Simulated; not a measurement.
The same calculation of Y2CN2O2, space group P-3m1 as a Python script and as an input file (Python API).

The script, `y2cn2o2.py`:
```python
'''Single point of Y2CN2O2.'''

from collections import Counter
import sys
import warnings

import dft as az
import numpy as np

warnings.simplefilter('ignore', az.DeckWarning)

xtal = (
    az.Lattice.of([3.698989, 0.0, 0.0], [-1.849495, 3.203419, 0.0], [0.0, 0.0, 8.168855])
    .atom('Y', [1 / 3, 2 / 3, 0.67752])
    .atom('Y', [2 / 3, 1 / 3, 0.32248])
    .atom('C', [0.0, 0.0, 0.0])
    .atom('N', [0.0, 0.0, 0.15015])
    .atom('N', [0.0, 0.0, 0.84985])
    .atom('O', [1 / 3, 2 / 3, 0.396659])
    .atom('O', [2 / 3, 1 / 3, 0.603341])
)

# settings of the run
calculation = (
    xtal.calculation()
    .basis(21 * az.Ha)
    .functional('pbesol')
    .pseudopotentials('paw')
    .occupations('Fixed')
    .kpoints(mesh=(6, 6, 3))
    .density()
    .band_table()
)
try:
    res = calculation.run(threads=1, backend='cpu')
except az.NonConvergedError as error:
    sys.exit(f'no convergence: {error}')
except az.RefusalError as error:
    sys.exit(f'input refused: {error}')
summary = res.report

print('%-22s %14.5f eV' % ('F = E - TS', summary['free_energy_ev']))
print('%-22s %14.5f eV' % ('E', summary['internal_energy_ev']))
print('%-22s %14.5f eV' % ('Harris-Foulkes', summary['harris_foulkes_ev']))
print('%-22s %14.5f eV' % ('Fermi level', summary['fermi_energy_ev']))

told = Counter((n['data']['severity'], n['data']['kind']) for n in res.notices if n['event'] == 'notice')
for (severity, kind), count in sorted(told.items()):
    print(f'{severity:8s} {kind} x{count}')

rho = res.density()
total = sum(ch.density_e_per_ang3 for ch in rho.channels[:2]) if len(rho.channels) < 3 else rho.channels[0].density_e_per_ang3
print('grid', rho.dims, 'electrons', round(float(total.mean() * rho.cell_volume_ang3), 4))
print(f'density range {total.min():.4f} to {total.max():.4f} e/A^3')
print(np.array2string(total[:: max(rho.dims[0] // 8, 1), :: max(rho.dims[1] // 8, 1), 0], precision=3, suppress_small=True))

edges = summary.get('band_edges_ev')
if edges:
    print(f'band edges on the mesh: {edges[0]:.3f} and {edges[1]:.3f} eV, gap {edges[1] - edges[0]:.3f} eV')
else:
    print('no band edges reported; Fermi level', round(summary['fermi_energy_ev'], 3), 'eV')
```

`python y2cn2o2.py` gives:
```text
F = E - TS                -9726.08614 eV
E                         -9726.08614 eV
Harris-Foulkes            -9726.08614 eV
Fermi level                   7.24295 eV
audit    band_cg_iterations x1
audit    loop_bands_changed x1
audit    preconditioner_resolved x1
grid (30, 30, 64) electrons 48.0
density range 0.0093 to 7.5845 e/A^3
[[1.765 1.428 0.56  0.14  0.036 0.018 0.036 0.14  0.56  1.428]
 [1.428 1.428 0.775 0.231 0.06  0.02  0.02  0.06  0.231 0.775]
 [0.56  0.775 0.56  0.231 0.073 0.023 0.013 0.023 0.073 0.231]
 [0.14  0.231 0.231 0.14  0.06  0.023 0.011 0.011 0.023 0.06 ]
 [0.036 0.06  0.073 0.06  0.036 0.02  0.013 0.011 0.013 0.02 ]
 [0.018 0.02  0.023 0.023 0.02  0.018 0.02  0.023 0.023 0.02 ]
 [0.036 0.02  0.013 0.011 0.013 0.02  0.036 0.06  0.073 0.06 ]
 [0.14  0.06  0.023 0.011 0.011 0.023 0.06  0.14  0.231 0.231]
 [0.56  0.231 0.073 0.023 0.013 0.023 0.073 0.231 0.56  0.775]
 [1.428 0.775 0.231 0.06  0.02  0.02  0.06  0.231 0.775 1.428]]
band edges on the mesh: 7.243 and 11.144 eV, gap 3.901 eV
```

`input.yaml`:
```yaml
crystal:
  lattice:
    - [3.698989, 0.0, 0.0]
    - [-1.849495, 3.203419, 0.0]
    - [0.0, 0.0, 8.168855]
  atoms:
    - { symbol: "Y", position: [0.3333333333333, 0.6666666666667, 0.67752] }
    - { symbol: "Y", position: [0.6666666666667, 0.3333333333333, 0.32248] }
    - { symbol: C, position: [0.0, 0.0, 0.0] }
    - { symbol: "N", position: [0.0, 0.0, 0.15015] }
    - { symbol: "N", position: [0.0, 0.0, 0.84985] }
    - { symbol: O, position: [0.3333333333333, 0.6666666666667, 0.396659] }
    - { symbol: O, position: [0.6666666666667, 0.3333333333333, 0.603341] }
basis:
  ecutwfc: 571.4391111657
kpoints:
  mp_grid: { grid: [6, 6, 3] }
hamiltonian:
  xc: pbesol
  pseudopotentials: { kind: paw }
scf:
  occupations: { method: fixed }
output:
  write_density: true
  eigenvalues: true
```

The program run on that file:
```console
$ dft run input.yaml --threads 1 --pin off --max-ram 3072MiB --backend cpu --events-out ev --progress --plain --runs-dir out
Engine: dft, x86_64-unknown-linux-gnu
Pseudopotentials: kind: paw
Pseudopotential: Y, paw, valence charge 11, recommended cutoff 420 eV (normal), Y.paw
Pseudopotential: C, paw, valence charge 4, recommended cutoff 420 eV (normal), C.paw
Pseudopotential: N, paw, valence charge 5, recommended cutoff 420 eV (normal), N.paw
Pseudopotential: O, paw, valence charge 6, recommended cutoff 420 eV (normal), O.paw
Functional definition: PBEsol
  exchange = pbesol_x
  correlation = pbesol_c
Crystal: 7 atoms, lattice volume = 96.796 Å³
Basis set: ecut = 571.4391111657 eV, 2977 PW (Γ)
Bands: 31, of which v1, the nominal top of the filled ones, is band 24 counted from 1 (23 counted from 0)
Symmetry: 12 space group operations
Space group: P-3m1 (ITA 164), of the structure as read, at distance tolerance 4.6e-5 Å
k-points: 17 of 108
Non-local potential: Y, projectors of the file, l = 0: 3, l = 1: 2, l = 2: 2, l = 3: 1
Non-local potential: C, projectors of the file, l = 0: 2, l = 1: 2, l = 2: 1
Non-local potential: N, projectors of the file, l = 0: 2, l = 1: 2, l = 2: 1
Non-local potential: O, projectors of the file, l = 0: 2, l = 1: 2, l = 2: 1
PAW form: soft (Blöchl's): semilocal exchange-correlation on the pseudo side does not see the compensation charge
PAW frozen core: Y, regenerated for the run's functional, and the local potential with it (the file was generated under x = pbe(κ = 0.804, μ = 0.2195149727645171), c = pbe(β = 0.06672455060314922))
PAW frozen core: C, regenerated for the run's functional, and the local potential with it (the file was generated under x = pbe(κ = 0.804, μ = 0.2195149727645171), c = pbe(β = 0.06672455060314922))
PAW frozen core: N, regenerated for the run's functional, and the local potential with it (the file was generated under x = pbe(κ = 0.804, μ = 0.2195149727645171), c = pbe(β = 0.06672455060314922))
PAW frozen core: O, regenerated for the run's functional, and the local potential with it (the file was generated under x = pbe(κ = 0.804, μ = 0.2195149727645171), c = pbe(β = 0.06672455060314922))
PAW one-centre angular grid: Y, 590 points (default); XC on 64 Gauss nodes
PAW one-centre angular grid: C, 110 points (default); XC on 64 Gauss nodes
PAW one-centre angular grid: N, 110 points (default); XC on 64 Gauss nodes
PAW one-centre angular grid: O, 110 points (default); XC on 64 Gauss nodes
Initial density: superposition of atomic densities (neutral atoms: chi_scale 0, normalization atom), corrected by the library's trained network
Initial wavefunctions: pseudopotential atomic-orbital guess
Functional: x = pbesol(κ = 0.804, μ = 0.12345679012345678), c = pbesol(β = 0.046)
SCF iter   1: F=—  HF=-9726.123797 eV  |F-HF|=—  |Δ(HF+E_count)|=         —  Δρ=1.18e-2  dr2=1.43e-1  ethr=1.77e-3  ⟨swp⟩=4.2  Hψ=1875  notcnv=0  defer=75
preconditioner: auto → Resta (q_TF=auto, 2.427 Å⁻¹)  ε∞=3.5  [insulator: Δε(μ)=3.790 eV  Ē_g=15.744 eV  n_scr=24 (ndim 8)  ℏωp=25.0 eV  f_vac=0.067  ε∞_Penn≈3.5]
SCF iter   2: F=—  HF=-9726.088502 eV  |F-HF|=—  |Δ(HF+E_count)|=   3.53e-2  Δρ=3.23e-3  dr2=1.43e-2  ethr=2.97e-4  ⟨swp⟩=2.0  Hψ=900  notcnv=0  defer=82
SCF iter   3: F=—  HF=-9726.086368 eV  |F-HF|=—  |Δ(HF+E_count)|=   2.13e-3  Δρ=1.40e-3  dr2=2.28e-3  ethr=2.97e-5  ⟨swp⟩=2.4  Hψ=710  notcnv=0  defer=67
automatic band count: iteration 3 solves 30 bands in place of 31: the levels show a gap, and the empty bands left out lie too high to hold charge; the band table lists the bands solved (type scf.n_extra_bands for more)
SCF iter   4: F=—  HF=-9726.086134 eV  |F-HF|=—  |Δ(HF+E_count)|=   2.35e-4  Δρ=5.18e-4  dr2=2.72e-4  ethr=4.75e-6  ⟨swp⟩=2.1  Hψ=726  notcnv=0  defer=67
SCF iter   5: F=—  HF=-9726.086133 eV  |F-HF|=—  |Δ(HF+E_count)|=   3.21e-7  Δρ=1.45e-4  dr2=2.25e-5  ethr=5.66e-7  ⟨swp⟩=2.5  Hψ=798  notcnv=0  defer=67
SCF iter   6: F=—  HF=-9726.086136 eV  |F-HF|=—  |Δ(HF+E_count)|=   3.10e-6  Δρ=6.17e-5  dr2=3.43e-6  ethr=4.69e-8  ⟨swp⟩=2.0  Hψ=778  notcnv=0  defer=30
SCF iter   7: F=—  HF=-9726.086138 eV  |F-HF|=—  |Δ(HF+E_count)|=   1.77e-6  Δρ=1.87e-5  dr2=3.40e-7  ethr=7.14e-9  ⟨swp⟩=2.0  Hψ=759  notcnv=0  defer=30
SCF iter   8: F=-9726.086138 eV  HF=-9726.086138 eV  |F-HF|=1.95e-8  |Δ(HF+E_count)|=   9.43e-8  Δρ=3.35e-6  dr2=1.13e-8  ethr=2.08e-10  ⟨swp⟩=9.4  Hψ=1742  notcnv=0
SCF 1 converged in 8 iterations: F = -9726.086138 eV  dr2 = 1.13e-8
  greatest PAW one-centre occupation: 0.993 electrons in one spin orbital (limit 2), on the Y atom at site 1 (counted from 0), in its partial waves of l = 0
SCF converged after 8 iterations
Free energy (F): -9726.086138 eV
Harris-Foulkes:  -9726.086138 eV  (|F-HF|=1.95e-8)
Internal energy: -9726.086138 eV  (E = F + TS)
E sigma→0 (E₀):  -9726.086138 eV
Fermi energy:    7.242946 eV
--- Per-component energies (eV) ---
  E_band       = -248.057075
  E_kinetic    = 1313.258744
  E_local      = -2867.356878  (includes V_loc(G=0)·N_el)
  E_nonlocal   = 320.243898
  E_hartree    = 1004.615908
  E_xc         = -657.585557
  E_vxc        = -796.729623  (∫ρ·V_xc dr)
  E_paw        = -6192.732101  (= ΣΔE_a)
  E_vpaw       = -226.705374  (= ΣTr[D̂ρ^β])
  E_aug_tail   = 0.001261  (compensation charges beyond the density's cutoff)
  E_ewald      = -2646.976834
  E_core_change = 0.445420  (= ΣΔE_core)
  E_smearing   = -0.000000  (= −TS)
  E_closure    = 0.000000  (closes the sum)
  Σ components = -9726.086138   (vs F -9726.086138, Δ=0.00e0)
--- Band table (eV; the first three rows and the last of 17) ---
  k-point 0: bands = ["-32.7917", "-32.7425", "-13.5934", "-12.7999", "-12.7328", "-12.7328", "-12.6636", "-12.6636", "-10.2037", "-8.7953", "-8.5265", "-8.0676", "1.7027", "2.6568", "3.2726", "3.2726", "4.1165", "4.1165", "4.4290", "5.0503", "5.0503", "6.5437", "7.2429", "7.2429", "11.1439", "12.4319", "12.7538", "12.7538", "13.1744", "13.2054"]
  k-point 1: bands = ["-32.7916", "-32.7425", "-13.5810", "-12.8262", "-12.7329", "-12.7329", "-12.6635", "-12.6635", "-10.1214", "-8.8275", "-8.7140", "-7.9111", "1.6644", "2.6596", "3.1944", "3.1944", "4.3878", "4.3878", "4.5151", "4.8484", "4.8484", "6.4460", "7.2272", "7.2272", "11.2800", "12.5050", "12.7531", "12.7531", "13.3903", "13.3903"]
  k-point 2: bands = ["-32.7775", "-32.7341", "-13.5940", "-13.0449", "-12.8548", "-12.7691", "-12.7635", "-12.6892", "-10.1021", "-8.5205", "-8.3766", "-8.0880", "1.6515", "2.4718", "3.0376", "3.2594", "4.2697", "4.2953", "4.6543", "5.2360", "5.2918", "5.9996", "7.0831", "7.2129", "11.6095", "12.2397", "12.5343", "12.6738", "13.4348", "13.5759"]
  k-point 16: bands = ["-32.7159", "-32.7159", "-13.7258", "-13.7258", "-13.1282", "-13.0095", "-12.8221", "-12.8221", "-9.9502", "-8.0438", "-7.8501", "-7.8501", "1.9016", "2.5078", "2.5078", "2.9607", "4.3395", "4.6711", "4.6711", "5.5350", "5.5350", "6.4321", "6.5740", "6.5740", "11.4129", "12.8232", "12.8721", "12.8721", "14.1891", "14.1891"]
```

What to keep in mind:
- Absolute energies stand on the zero of these potentials, so only differences at equal settings mean something. A total without «per atom» is that of the cell as typed.
- Spin is left out of this run.
- Along an axis with an odd division the mesh misses the point at one half; a gap read on a finite mesh is an upper bound on this functional's gap.
- Semilocal gaps usually lie well under measured ones.
- Under fixed occupations the level called the Fermi level is the highest filled one on the SCF mesh; off the mesh a filled band can lie a little above it.
- An absolute Fermi energy rests on an arbitrary zero of the periodic potential and has no direct meaning.
- Grid values close to the nuclei reflect the PAW or pseudopotential construction, not the all-electron fields.
- The structure comes from a database of computed cells and needn't be a stable or known phase.
- Gaps and levels are Kohn-Sham values on a finite set of k-points, without spin-orbit coupling.

(Lines on the test bed's own set-up are left out of the output.)

Run times: 3 timed runs behind this (inputs of 7 atoms) needed 4.7 to 5.7 s of wall time each, on one thread (processor not recorded). The program was a development build.
